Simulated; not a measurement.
# LaRuSi (LaSiRu-type): a single-point run

The task is a single-point run on LaRuSi (LaSiRu-type). The structure is shown as the input types it.

Computed with an electronic-structure code (Kohn-Sham DFT, with the functional, basis and potentials that each input names (as first typed), unless a step's input says otherwise).

1 further run of the same task is left out (set aside as unsound or not needed).

## 1. The system as given

It takes space group P4/nmm (No. 129, tetragonal). Conventional cell: a = 4.245 Å, b = 4.245 Å, c = 7.189 Å, α = 90.00°, β = 90.00°, γ = 90.00°. La (site symmetry 4mm) has 4 Ru at 3.10 Å and 5 Si at 3.19 to 3.42 Å as nearest neighbours. Around Si (site symmetry 4mm) lie 4 Ru at 2.42 Å and 5 La at 3.19 to 3.42 Å. Ru (site symmetry -4m2) is surrounded by 4 Si at 2.42 Å.

Structure file:

```
La Si Ru
1.0
     4.24514    0.00000    0.00000
     0.00000    4.24514    0.00000
     0.00000    0.00000    7.18936
La Si Ru
2 2 2
Direct
  0.50000 0.00000 0.68615
  0.00000 0.50000 0.31385
  0.50000 0.00000 0.16238
  0.00000 0.50000 0.83762
  0.00000 0.00000 0.00000
  0.50000 0.50000 0.00000
```

## 2. Input and run

input.yaml

```yaml
crystal:
  lattice:
    - [4.245144573, 0.0, 0.0]
    - [0.0, 4.245144573, 0.0]
    - [0.0, 0.0, 7.1893583325]
  atoms:
    - { symbol: La, position: [0.5, 0.0, 0.6861505987] }
    - { symbol: La, position: [0.0, 0.5, 0.3138494013] }
    - { symbol: Si, position: [0.5, 0.0, 0.1623831113] }
    - { symbol: Si, position: [0.0, 0.5, 0.8376168887] }
    - { symbol: Ru, position: [0.0, 0.0, 0.0] }
    - { symbol: Ru, position: [0.5, 0.5, 0.0] }
basis:
  ecutwfc: 500
  ecutrho_ratio: 4
kpoints:
  mp_grid: { grid: [8, 8, 4] }
hamiltonian:
  xc: r2scan
  hubbard: { sites: [{ species: La, l: f, u_eff: 20.0 }] }
scf:
  occupations: { method: gaussian, width: 0.05 }
  max_iter: 75
output:
  forces: true
  stress: true
```

Launch:

```sh
dft run input.yaml --threads 4 --pin off --max-ram 8192MiB --backend cpu --events-out ev --progress --plain --runs-dir out
```

**Question.** How will this run end, and is anything wrong with its input?

The run converged and reported no error, with warnings (filled band counts differ across k points). Convergence says nothing about whether the input makes sense.

Look at the input: hamiltonian.hubbard.sites is [{species: La, l: f, u_eff: 20.0}]. The U is far outside the few eV that correlated shells need; it reshapes the shell's occupations.

The test: delete hamiltonian.hubbard.sites.

Time and hardware: of two timed runs behind this (inputs of 6 atoms), the shorter needed 13 s of wall time and the longer 46 s, on 4 threads of Arm Neoverse V2. Of these: r2SCAN single point, 46 s. The hosts were shared, so the times are rough. The program was a development build.
